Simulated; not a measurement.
NbAs$_{2}$: a faulty run and its cure

Someone meant to compute NbAs$_{2}$ with r2SCAN, plane waves and PAW and wrote this input.

```yaml
crystal:
  lattice:
    - [4.6785, -1.69115, 0.0]
    - [4.6785, 1.69115, 0.0]
    - [-3.83223, 0.0, 6.78449]
  atoms:
    - { symbol: Nb, position: [0.8444, 0.8444, 0.3044] }
    - { symbol: Nb, position: [0.1556, 0.1556, 0.6956] }
    - { symbol: As, position: [0.0729, 0.2069, 0.0257] }
    - { symbol: As, position: [0.7931, 0.9271, 0.9743] }
    - { symbol: As, position: [0.6068, 0.5828, 0.3928] }
    - { symbol: As, position: [0.4172, 0.3932, 0.6072] }
basis:
  ecutwfc: 500
kpoints:
  mp_grid: { grid: [12, 12, 6] }
hamiltonian:
  xc: r2scan
scf:
  occupations: { method: gaussian, width: 0.1 }
  max_iter: 2
  convergence: { accept_max_iter: true }
  initial_density: { chi_scale: 0, normalization: atom }
output:
  forces: true
  stress: true
  eigenvalues: true
```

Command:

```bash
dft run input.yaml --threads 1 --pin off --max-ram 2560MiB --backend cpu --events-out ev --progress --plain --runs-dir out
```

From the log (HF is the Harris–Foulkes energy, dr2 the density residual in eV):

```text
Warning: output.stress: scf.convergence.accept_max_iter lets an SCF close with its threshold on dr2 unmet. What such a close leaves in the stress no threshold then bounds, and a free energy that looks settled does not show it. To mend it, remove scf.convergence.accept_max_iter
Pseudopotential: Nb, paw, valence charge 13, recommended cutoff 500 eV (meta_gga)
Pseudopotential: As, paw, valence charge 15, recommended cutoff 500 eV (meta_gga)
Crystal: 6 atoms, lattice volume = 107.358 Å³
Basis set: ecut = 500 eV, 2703 PW (Γ), exchange–correlation on 160×160×240 points (64 copies of the dense FFT grid, shifted against one another)
Bands: 52, of which v1, the nominal top of the filled ones, is band 43 counted from 1 (42 counted from 0)
Symmetry: 2 space group operations
Space group: C2 (ITA 5), of the structure as read, at distance tolerance 4.8e-5 Å
k-points: 242 of 864 (time reversal used)
PAW frozen core: Nb, regenerated for the run's functional (the file was generated under x = pbe(κ = 0.804, μ = 0.2195), c = pbe(β = 0.0667))
PAW frozen core: As, regenerated for the run's functional (the file was generated under x = pbe(κ = 0.804, μ = 0.2195), c = pbe(β = 0.0667))
Initial density: superposition of atomic densities
SCF iter   1: HF=-28590.452548 eV  Δρ=6.98e-2  dr2=8.72e0  dr2_τ=2.87e-1
SCF iter   2: F=-28588.438147 eV  HF=-28589.046717 eV  Δρ=3.18e-2  dr2=1.27e0  dr2_τ=1.75e-1
stopped at the declared iteration budget: scf.max_iter = 2 spent with dr2 = 1.3e0 eV against the standard gate 1.0e-7 eV (scf.convergence.accept_max_iter; the run is reported unconverged — every observable carries the unconverged density's error)
SCF 1 stopped at its iteration budget after 2 iterations (unconverged): F = -28588.438147 eV  dr2 = 1.27e0
SCF stopped at the declared iteration budget after 2 iterations (unconverged)
the last check of whether an eigenvalue changes by more than its tolerance under the output density was not made (not_closed_by_the_thresholds)
Free energy (F): -28588.438147 eV
E sigma→0 (E₀):  -28588.437069 eV
Entropy (-TS):   -0.002156 eV (-0.359 meV/atom)
Fermi energy:    14.886008 eV
--- Forces (eV/Å), atoms counted from 1 ---
  atom   1  Nb    -0.16545668     0.70927979     0.27645288
  atom   2  Nb     0.16545668     0.70927979    -0.27645288
  atom   3  As    -0.38772552    -1.10061997    -0.20812823
  atom   4  As     0.38772552    -1.10061997     0.20812823
  atom   5  As     0.08599760     0.38082464    -0.02479366
  atom   6  As    -0.08599760     0.38082464     0.02479366
--- Stress (GPa, compression-positive) ---
        5.392614       0.000000       0.479658
        0.000000       6.342674       0.000000
        0.479896       0.000000       7.617211
  P = ⅓ Tr σ = 6.4508 GPa (64.508 kbar)
```

**Question.** Why did this happen?

**Answer.** The fault is an unconverged density accepted at the iteration limit. The numbers come from a density that isn't self-consistent. The cure is a higher limit and no acceptance.

Mended input, as a difference (which also takes the starting density of the reference run):

```diff
 scf:
-  max_iter: 2
-  convergence: { accept_max_iter: true }
-  initial_density: { chi_scale: 0, normalization: atom }
```

With the mended input the run converges and gives a largest force of 1.097 eV/Å, no gap.

The mended run took 3.1 min on 1 thread of Intel(R) Xeon(R) Platinum 8375C CPU @ 2.90GHz (Ice Lake), with other jobs on the host, peak memory 1.6 GiB.